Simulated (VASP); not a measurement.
# GaAs (F-43m) in VASP: a series of runs

The runs below take GaAs through relaxation of cell and atoms, relaxation of the atoms, with revPBE+D3(BJ), revPBE+D4, TPSS+D3.

All numbers are computed with VASP 6.6.1; they aren't measurements. Logs are shortened: lines on timing, memory, paths and dates and some standing lists are left out, and cuts for length are marked.

## 1. The structure

The structure is cubic, space group F-43m (No. 216). Conventional cell: a = 5.654 Å, b = 5.654 Å, c = 5.654 Å, α = 90.00°, β = 90.00°, γ = 90.00°. As (site symmetry -43m) is surrounded by 4 Ga at 2.45 Å. Ga (site symmetry -43m) has 4 As at 2.45 Å as nearest neighbours.

## 2. Relaxation of cell and atoms, revPBE+D3(BJ)

Input file INCAR:

```
PREC = Accurate
ENCUT = 600
EDIFF = 1E-6
ISMEAR = -1
SIGMA = 0.05
LREAL = F
LASPH = T
NELM = 80
ALGO = Normal
ISIF = 3
LWAVE = F
LCHARG = F
GGA = RE
IVDW = 12
IBRION = 2
NSW = 40
EDIFFG = -0.02
```

Input file KPOINTS:

```
regular mesh
0
Gamma
  8 8 8
```

Input file POSCAR:

```
GaAs
1.0
    0.0000000000      2.8268500000      2.8268500000
    2.8268500000      0.0000000000      2.8268500000
    2.8268500000      2.8268500000      0.0000000000
As Ga
1 1
Direct
    0.7500000000      0.7500000000      0.7500000000
    0.0000000000      0.0000000000      0.0000000000
```

Potentials or basis: VASP PAW PBE potentials, release 64 (As, Ga_d).

The run is started by

```bash
cat potpaw_PBE.64/As/POTCAR potpaw_PBE.64/Ga_d/POTCAR > POTCAR
mpirun -np 1 vasp_std > vasp.out
```

OUTCAR:

```text
PREC = Accurate
   ENCUT = 600
   EDIFF = 1E-6
   ISMEAR = -1
   LREAL = F
   LASPH = T
   NELM = 80
   ISIF = 3
   GGA = RE
   IVDW = 12
   IBRION = 2
   NSW = 40
   EDIFFG = -0.02
 IVDW          = 12

 ion  position               nearest neighbor table
   1  0.750  0.750  0.750-   2 2.45   2 2.45   2 2.45   2 2.45
   2  0.000  0.000  0.000-   1 2.45   1 2.45   1 2.45   1 2.45

  LATTYP: Found a face centered cubic cell.
 ALAT       =     5.6537000000

  Lattice vectors:

 A1 = (   0.0000000000,   2.8268500000,   2.8268500000)
 A2 = (   2.8268500000,   0.0000000000,   2.8268500000)
 A3 = (   2.8268500000,   2.8268500000,   0.0000000000)

Analysis of symmetry for initial positions (statically):
=====================================================================
 Subroutine PRICEL returns:
 Original cell was already a primitive cell.

 Routine SETGRP: Setting up the symmetry group for a
 face centered cubic supercell.

 Subroutine GETGRP returns: Found 24 space group operations
 (whereof 24 operations were pure point group operations)
 out of a pool of 48 trial point group operations.

The static configuration has the point symmetry T_d .

Analysis of symmetry for dynamics (positions and initial velocities):
=====================================================================
 Subroutine PRICEL returns:
 Original cell was already a primitive cell.

 Routine SETGRP: Setting up the symmetry group for a
 face centered cubic supercell.

 Subroutine GETGRP returns: Found 24 space group operations
 (whereof 24 operations were pure point group operations)
 out of a pool of 48 trial point group operations.

The dynamic configuration has the point symmetry T_d .

 Subroutine INISYM returns: Found 24 space group operations
 (whereof 24 operations are pure point group operations),
 and found     1 'primitive' translations

----------------------------------------------------------------------------------------

                                     Primitive cell

  volume of cell :      45.1792

  direct lattice vectors                    reciprocal lattice vectors
     0.000000000  2.826850000  2.826850000    -0.176875321  0.176875321  0.176875321
     2.826850000  0.000000000  2.826850000     0.176875321 -0.176875321  0.176875321
     2.826850000  2.826850000  0.000000000     0.176875321  0.176875321 -0.176875321

  length of vectors
     3.997769609  3.997769609  3.997769609     0.306357042  0.306357042  0.306357042

  position of ions in fractional coordinates (direct lattice)
     0.750000000  0.750000000  0.750000000
     0.000000000  0.000000000  0.000000000

  ion indices of the primitive-cell ions
   primitive index   ion index
                 1           1
                 2           2

----------------------------------------------------------------------------------------

 KPOINTS: regular mesh

Automatic generation of k-mesh.
 Grid dimensions read from file:
 generate k-points for:    8    8    8

 Generating k-lattice:

  Cartesian coordinates                     Fractional coordinates (reciprocal lattice)
    -0.022109415  0.022109415  0.022109415     0.125000000  0.000000000  0.000000000
     0.022109415 -0.022109415  0.022109415     0.000000000  0.125000000  0.000000000
     0.022109415  0.022109415 -0.022109415     0.000000000  0.000000000  0.125000000

  Length of vectors
     0.038294630  0.038294630  0.038294630

  Shift w.r.t. Gamma in fractional coordinates (k-lattice)
     0.000000000  0.000000000  0.000000000

 Subroutine IBZKPT returns following result:
 ===========================================

 Found     29 irreducible k-points:

 Following reciprocal coordinates:
            Coordinates               Weight
  0.000000  0.000000  0.000000      1.000000
  0.125000  0.000000  0.000000      8.000000
  0.250000  0.000000  0.000000      8.000000
  0.375000  0.000000  0.000000      8.000000
  0.500000  0.000000  0.000000      4.000000
  0.125000  0.125000  0.000000      6.000000
[... 16 lines left out ...]
  0.500000  0.250000  0.125000     48.000000
 -0.375000  0.250000  0.125000     24.000000
 [... further k-points ...]
   k-points           NKPTS =     29   k-points in BZ     NKDIM =     29   number of bands    NBANDS=     13
   number of dos      NEDOS =    301   number of ions     NIONS =      2
   total plane-waves  NPLWV =  32768
   dimension x,y,z NGX =    32 NGY =   32 NGZ =   32
   dimension x,y,z NGXF=    64 NGYF=   64 NGZF=   64
   ions per type =               1   1
   NGX,Y,Z   is equivalent  to a cutoff of  13.31, 13.31, 13.31 a.u.
   NGXF,Y,Z  is equivalent  to a cutoff of  26.61, 26.61, 26.61 a.u.
 SYSTEM =  unknown system
   PREC   = accura    normal or accurate (medium, high low for compatibility)
   ISTART =      0    job   : 0-new  1-cont  2-samecut
   ICHARG =      2    charge: 1-file 2-atom 10-const
   ISPIN  =      1    spin polarized calculation?
   LNONCOLLINEAR =      F non collinear calculations
   LSORBIT =      F    spin-orbit coupling
   LASPH  =      T    aspherical Exc in radial PAW
   ENCUT  =  600.0 eV  44.10 Ry    6.64 a.u.   7.98  7.98  7.98*2*pi/ulx,y,z
   NELM   =     80;   NELMIN=  2; NELMDL= -5     # of ELM steps
   EDIFF  = 0.1E-05   stopping-criterion for ELM
   LREAL  =      F    real-space projection
   EDIFFG = -.2E-01   stopping-criterion for IOM
   NSW    =     40    number of steps for IOM
   IBRION =      2    ionic relax: 0-MD 1-quasi-New 2-CG
   NFREE  =      1    steps in history (QN), initial steepest desc. (CG)
   ISIF   =      3    stress and relaxation
   ISYM   =      2    0-nonsym 1-usesym 2-fastsym
   POTIM  = 0.5000    time-step for ionic-motion
   TEBEG  =    0.0;   TEEND  =   0.0 temperature during run
   PSTRESS=    0.0 pullay stress
   NELECT =      18.0000    total number of electrons
   NUPDOWN=      -1.0000    fix difference up-down
   EMIN   =  10.00;   EMAX   =-10.00  energy-range for DOS
   EFERMI =   0.00;   METHOD = LEGACY
   ISMEAR =    -1;   SIGMA  =   0.05  broadening in eV -4-tet -1-fermi 0-gaus
   EFERMI_NEDOS =   21; number of points for ismear=-14 and -15
   IALGO  =     38    algorithm
   IMIX   =      4    mixing-type and parameters
     AMIX     =   0.40;   BMIX     =  1.00
     AMIX_MAG =   1.60;   BMIX_MAG =  1.00
  volume/ion in A,a.u.               =      22.59       152.44
  Fermi-wavevector in a.u.,A,eV,Ry     =   1.204628  2.276417 19.743799  1.451128
  Thomas-Fermi vector in A             =   2.340347
   LORBIT       =      0    0 simple, 1 ext, 2 COOP (PROOUT), +10 PAW based schemes
   GGA     = RE    functional components
   LHFCALC =     F    Hartree Fock is set to
   AEXX    =    0.0000 exact exchange contribution
   IVDW    =    12    specifies the selected vdW correction
   LEPSILON=     F    determine dielectric tensor
   LRPA    =     F    only Hartree local field effects (RPA)
 conjugate gradient relaxation of ions
 non-spin polarized calculation
  energy-cutoff  :      600.00
  volume of cell :       45.18
 maximum number of plane-waves:      1540
   NGX = 15   NGY = 15   NGZ = 15

 number of electron      18.0000011 magnetization

 Free energy of the ion-electron system (eV)
  ---------------------------------------------------
  ext. energy  EPLUGINS =         0.00000000
  ---------------------------------------------------
  free energy    TOTEN  =        -7.64631114 eV

  energy without entropy =       -7.64630005  energy(sigma->0) =       -7.64630559

 E-fermi :   4.3445     XC(G=0):  -9.4643

 val. band max:        4.0092630198   @ k =   0.0000   0.0000   0.0000
 cond. band min:       4.6216231065   @ k =   0.0000   0.0000   0.0000
 fundamental gap:      0.6123600867
 Fermi energy:         4.3445020265

 k-point     1 :       0.0000    0.0000    0.0000
  band No.  band energies     occupation
      1     -10.7985      2.00000
      2     -10.7985      2.00000
      3     -10.7985      2.00000
      4     -10.7195      2.00000
      5     -10.7195      2.00000
      6      -8.6880      2.00000
      7       4.0093      1.99755
      8       4.0093      1.99755
      9       4.0093      1.99755
     10       4.6216      0.00780
     11       7.7587      0.00000
     12       7.7587      0.00000
     13       7.7587      0.00000

 k-point     2 :       0.1250    0.0000    0.0000
  band No.  band energies     occupation
      1     -10.8118      2.00000
      2     -10.7950      2.00000
      3     -10.7950      2.00000
      4     -10.7197      2.00000
      5     -10.7197      2.00000
      6      -8.5057      2.00000
      7       2.0775      2.00000
      8       3.7741      1.99998
      9       3.7741      1.99998
     10       5.6636      0.00000
     11       8.1058      0.00000
     12       8.1058      0.00000
     13       8.2462      0.00000

 k-point     3 :       0.2500    0.0000    0.0000
  band No.  band energies     occupation
      1     -10.8409      2.00000
      2     -10.7873      2.00000
      3     -10.7873      2.00000
      4     -10.7192      2.00000
      5     -10.7192      2.00000
      6      -7.9966      2.00000
      7      -0.0983      2.00000
      8       3.3331      2.00000
      9       3.3331      2.00000
     10       5.5247      0.00000
     11       8.6244      0.00000
     12       8.6244      0.00000
     13      10.0344      0.00000

 k-point     4 :       0.3750    0.0000    0.0000
  band No.  band energies     occupation
      1     -10.8669      2.00000
      2     -10.7812      2.00000
      3     -10.7812      2.00000
      4     -10.7171      2.00000
      5     -10.7171      2.00000
      6      -7.3149      2.00000
      7      -1.8451      2.00000
      8       2.9926      2.00000
      9       2.9926      2.00000
     10       5.2015      0.00000
     11       8.7165      0.00000
     12       8.7165      0.00000
     13      11.7533      0.00000

 k-point     5 :       0.5000    0.0000    0.0000
  band No.  band energies     occupation
      1     -10.8770      2.00000
      2     -10.7792      2.00000
      3     -10.7792      2.00000
      4     -10.7157      2.00000
      5     -10.7157      2.00000
      6      -6.9265      2.00000
      7      -2.5972      2.00000
      8       2.8702      2.00000
      9       2.8702      2.00000
     10       5.0784      0.00000
     11       8.6672      0.00000
     12       8.6672      0.00000
     13      11.8830      0.00000
[... 257 lines left out ...]
 k-point    22 :       0.3750    0.2500    0.1250
  band No.  band energies     occupation
      1     -10.8631      2.00000
      2     -10.7781      2.00000
      3     -10.7753      2.00000
      4     -10.7274      2.00000
      5     -10.7144      2.00000
      6      -7.5675      2.00000
      7      -0.6405      2.00000
      8       1.6275      2.00000
      9       2.7160      2.00000
     10       7.0896      0.00000
     11       7.5905      0.00000
     12       9.4151      0.00000
     13      10.3638      0.00000

 k-point    23 :       0.5000    0.2500    0.1250
  band No.  band energies     occupation
      1     -10.8794      2.00000
      2     -10.7744      2.00000
      3     -10.7687      2.00000
      4     -10.7261      2.00000
      5     -10.7147      2.00000
      6      -6.9367      2.00000
      7      -1.8506      2.00000
      8       0.9778      2.00000
      9       2.2816      2.00000
     10       7.1382      0.00000
     11       8.2516      0.00000
     12       9.5896      0.00000
     13      10.9560      0.00000

 k-point    24 :      -0.3750    0.2500    0.1250
  band No.  band energies     occupation
      1     -10.8855      2.00000
      2     -10.7737      2.00000
      3     -10.7662      2.00000
      4     -10.7237      2.00000
      5     -10.7160      2.00000
      6      -6.5845      2.00000
      7      -2.4460      2.00000
      8       0.8052      2.00000
      9       2.0801      2.00000
     10       7.0826      0.00000
     11       8.2286      0.00000
     12      10.3768      0.00000
     13      11.7480      0.00000

 [... further k-points ...]

------------------------ aborting loop because EDIFF is reached ----------------------------------------

 Edisp (eV)   -1.24489

 E8    (eV) :    -0.8814

  FORCE on cell =-STRESS in cart. coord.  units (eV):
  Direction    XX          YY          ZZ          XY          YZ          ZX
  --------------------------------------------------------------------------------------
  -------------------------------------------------------------------------------------
  Total      -0.00447    -0.00447    -0.00447     0.00000     0.00000     0.00000
  in kB      -0.15867    -0.15867    -0.15867     0.00000     0.00000     0.00000
  external pressure =       -0.16 kB  Pullay stress =        0.00 kB

 VOLUME and BASIS-vectors are now :
 -----------------------------------------------------------------------------
  energy-cutoff  :      600.00
  volume of cell :       45.18
      direct lattice vectors                 reciprocal lattice vectors
     0.000000000  2.826850000  2.826850000    -0.176875321  0.176875321  0.176875321
     2.826850000  0.000000000  2.826850000     0.176875321 -0.176875321  0.176875321
     2.826850000  2.826850000  0.000000000     0.176875321  0.176875321 -0.176875321

 POSITION                                       TOTAL-FORCE (eV/Angst)
 -----------------------------------------------------------------------------------
      4.24027      4.24027      4.24027         0.000000      0.000000     -0.000000
      0.00000      0.00000      0.00000        -0.000000     -0.000000      0.000000
 -----------------------------------------------------------------------------------
    total drift:                               -0.000002     -0.000002     -0.000002

  FREE ENERGIE OF THE ION-ELECTRON SYSTEM (eV)
  ---------------------------------------------------
  free  energy   TOTEN  =        -8.8911976902 eV

  energy  without entropy=       -8.8911865982  energy(sigma->0) =       -8.89119214

 reached required accuracy - stopping structural energy minimisation
```

Run time: 9.6 s. Hardware: 1 thread of Intel Xeon Platinum 8488C (Sapphire Rapids), shared host; peak memory 0.19 GiB.

What came out:

```
Free energy                : -8.8912 eV
Pressure after relaxing    : 0.0 GPa
Band gap on the k mesh     : 0.61 eV, direct
Dispersion energy per atom : -0.622 eV
```

Final structure:
```
As Ga
1.0
     0.00000    2.82685    2.82685
     2.82685    0.00000    2.82685
     2.82685    2.82685    0.00000
As Ga
1 1
Direct
  0.75000 0.75000 0.75000
  0.00000 0.00000 0.00000
```

Caveat: the relaxation stopped at its first step, so nothing moved; the PAW data sets were made with another functional, which shifts forces and pressure a little. A k mesh can miss the band edges.

## 3. Relaxation of cell and atoms, revPBE+D4

Input file INCAR:

```
PREC = Accurate
ENCUT = 600
EDIFF = 1E-6
ISMEAR = -1
SIGMA = 0.05
LREAL = F
LASPH = T
NELM = 100
ALGO = Normal
ISIF = 3
LWAVE = F
LCHARG = F
GGA = RE
IVDW = 13
IBRION = 2
NSW = 60
EDIFFG = -0.01
```

Input file KPOINTS:

```
Automatic mesh
0
Gamma
  8 8 8
```

POSCAR is that of step 2.

Potentials or basis: VASP PAW PBE potentials, release 64 (As, Ga_d).

The run is started by

```bash
cat potpaw_PBE.64/As/POTCAR potpaw_PBE.64/Ga_d/POTCAR > POTCAR
mpirun -np 1 vasp_std > vasp.out
```

Run time: 22 s. Hardware: 1 thread of Intel Xeon Platinum 8488C (Sapphire Rapids), shared host; peak memory 0.2 GiB.

The run converged. Its results:

```yaml
Free_energy: -9.0285 eV
Relaxed_volume: 22.44 Å³/atom
Relaxed_cell: a = 3.989 Å, b = 3.989 Å, c = 3.989 Å, α = 60.00°, β = 60.00°, γ = 60.00°
Space_group_after_relaxing_to_0.05_Å: F-43m (No. 216)
Energy_gained_by_relaxing: 0.2 meV/atom
Ionic_steps: 3
Pressure_after_relaxing: 0.0 GPa
Band_gap_on_the_k_mesh: 0.66 eV, direct
Dispersion_energy_per_atom: -0.696 eV
```

Step by step:
```csv
step,energy change (eV),largest force (eV/Å),pressure (GPa),volume (Å³)
1,0.0000,0.0000,-0.50,45.18
2,-0.0004,0.0000,0.31,44.72
3,-0.0005,0.0000,-0.02,44.87
```

Final structure:
```
As Ga
1.0
     0.00000    2.82047    2.82047
     2.82047    0.00000    2.82047
     2.82047    2.82047    0.00000
As Ga
1 1
Direct
  0.75000 0.75000 0.75000
  0.00000 0.00000 0.00000
```

Levels at points of the mesh, in eV from the valence-band top:
```csv
k point,band 7,band 8,band 9,band 10,band 11,band 12
"(0.00, 0.00, 0.00)",0.00,0.00,0.00,0.66,3.75,3.75
"(0.50, 0.00, 0.00)",-6.64,-1.15,-1.15,1.09,4.66,4.66
"(0.50, 0.50, 0.00)",-6.82,-2.69,-2.69,1.52,1.71,10.26
```

Caveat: the PAW data sets were made with another functional, which shifts forces and pressure a little.

## 4. Relaxation of the atoms, TPSS+D3 (atoms moved at random, drawn with an rms of 0.05 Å)

Input file INCAR:

```
PREC     = Accurate       # precision mode
ENCUT    = 600            # plane-wave cutoff, eV
EDIFF    = 1E-6           # SCF threshold, eV
ISMEAR   = 0              # smearing method
SIGMA    = 0.05           # smearing width, eV
LREAL    = False          # projectors in reciprocal space
LASPH    = True           # aspherical terms in the spheres
NELM     = 100            # most SCF steps
ALGO     = Normal         # electronic algorithm
ISIF     = 2              # what is computed and relaxed
LWAVE    = False          # write WAVECAR
LCHARG   = False          # write CHGCAR
METAGGA  = TPSS           # meta-GGA
LMIXTAU  = True         
IVDW     = 11             # dispersion correction
IBRION   = 2              # ionic algorithm
NSW      = 60             # ionic steps
EDIFFG   = -0.01          # ionic threshold
KSPACING = 0.3            # k-point spacing, 1/A
```

Input file POSCAR:

```
GaAs
1.0
    0.0000000000      2.8268500000      2.8268500000
    2.8268500000      0.0000000000      2.8268500000
    2.8268500000      2.8268500000      0.0000000000
As Ga
1 1
Direct
    0.7502650000      0.7491850000      0.7518720000
    0.0136680000      0.0034530000     -0.0047570000
```

Potentials or basis: VASP PAW PBE potentials, release 64 (As, Ga_h).

The run is started by

```bash
cat potpaw_PBE.64/As/POTCAR potpaw_PBE.64/Ga_h/POTCAR > POTCAR
mpirun -np 1 vasp_std > vasp.out
```

It took 12 min on 1 thread of Intel Xeon Platinum 8559C (Emerald Rapids), shared host; peak memory 0.29 GiB.

The run converged, but some of its settings lie outside the range that counts as converged (typed here: KSPACING = 0.3; ENCUT = 600), so its numbers aren't taken as properties of the crystal.

What came out:

```yaml
Free_energy: -24.8039 eV
Energy_gained_by_relaxing: 6.8 meV/atom
Ionic_steps: 5
Pressure_after_relaxing: 0.2 GPa
Largest_force_after_relaxing: 0.009 eV/Å
Band_gap_on_the_k_mesh: 0.65 eV, direct
Dispersion_energy_per_atom: -0.310 eV
```

Caveat: the PAW data sets were made with another functional, which shifts forces and pressure a little.
